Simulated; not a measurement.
Runs of the program on EuAl2Ge2. Symmetry: P-3m1, No. 164, trigonal system. The conventional cell has a = 4.214 Å, b = 4.214 Å, c = 7.320 Å, α = 90.00°, β = 90.00°, γ = 120.00°. Eu (site symmetry -3m) has 6 Ge at 3.13 Å and 6 Al at 3.60 Å as nearest neighbours. Around Ge (site symmetry 3m) lie 4 Al at 2.53 to 2.71 Å. Around Al (site symmetry 3m) lie 4 Ge at 2.53 to 2.71 Å.

| task | level | spin | cell | k mesh | cutoff (eV) | smearing | points for each segment of the path | gap on the mesh (eV) | pressure (GPa) | moment (μB) | relaxed volume (Å³/atom) | largest force (eV/Å) |
| --- | --- | --- | --- | --- | --- | --- | --- | --- | --- | --- | --- | --- |
| band structure | PBE | non-collinear, ferromagnetic start, SOC | as given | 5 × 5 × 3 | 420 | fermi-dirac 0.05 eV | 14 | none | -0.2 | 6.89 | - | (b) |
| relaxation of cell and atoms | PBE | collinear, ferromagnetic start | relaxed | 7 × 7 × 4 | 420 | fermi-dirac 0.05 eV | - | none | 0.0 | 6.83 | 22.36 | 0.01 |
| band structure | r2SCAN | non-collinear, ferromagnetic start, SOC | as given | 5 × 5 × 3 | 500 | fermi-dirac 0.05 eV | 14 | none | -1.1 | 6.98 | - | 0.40 |
| single point | PBE | collinear, ferromagnetic start | as given | 7 × 7 × 4 | 420 | gaussian 0.014 eV | - | none | 0.0 | 6.89 | - | 0.34 |
| relaxation of cell and atoms | PBE+D3(BJ) | collinear, ferromagnetic start | relaxed | 7 × 7 × 4 | 420 | fermi-dirac 0.05 eV | - | - | 0.0 | (a) | 21.44 | - |
| single point | PBE | collinear, ferromagnetic start | as given | 7 × 7 × 4 | 420 | gaussian 0.013 eV | - | none | 0.0 | 6.89 | - | 0.34 |
| relaxation of cell and atoms | LDA | collinear, ferromagnetic start | relaxed | 7 × 7 × 4 | 420 | fermi-dirac 0.05 eV | - | none | 0.0 | 6.82 | 20.71 | - |
| band structure | LDA | non-collinear, ferromagnetic start, SOC | as given | 5 × 5 × 3 | 420 | fermi-dirac 0.05 eV | 14 | none | -4.5 | 6.85 | - | 0.26 |

Alike in all rows: potentials or basis built-in PAW.

Task: Fill in the values left out.

Result: (a) 6.84; (b) 0.33.

Caveats: without U or exact exchange the f levels are misplaced, which can close gaps and shift moments and volumes; spin-orbit coupling is left out, which moves the levels of the heavy elements (some runs); the plane-wave basis is chosen anew once the cell has moved, so the energies of steps on either side of that aren't comparable (some runs); the PAW data sets come from PBE, with cores solved anew for the run's functional, which leaves a small shift of forces and pressure (some runs); the thresholds are loose for stress (some runs); the magnetic or orbital state may not be the lowest (some runs).

A k mesh can miss the band edges, and rows without SOC leave out spin-orbit coupling on Eu, Ge.

A gap of «none» marks a metal or a gap under the smearing width.

Wall-clock times with 5 atoms in the input: PBE single point (2 runs), 6.3 to 8 s each; PBE+D3(BJ) cell relaxation, 20 s; PBE cell relaxation, 22 s; LDA cell relaxation, 39 s; r2SCAN band structure with spin-orbit coupling, 2.5 min; PBE band structure with spin-orbit coupling, 4.5 min; LDA band structure with spin-orbit coupling, 5.2 min. They ran on 2 threads of Intel Xeon 6975P-C (Granite Rapids) or Intel Xeon Platinum 8259CL (Skylake/Cascade Lake). Launch command: `dft run input.yaml --threads 2 --pin off --max-ram 5632MiB --backend cpu --events-out ev --progress --plain --runs-dir out`. This isn't a like-for-like benchmark. The hosts were shared, and the program was a development build.
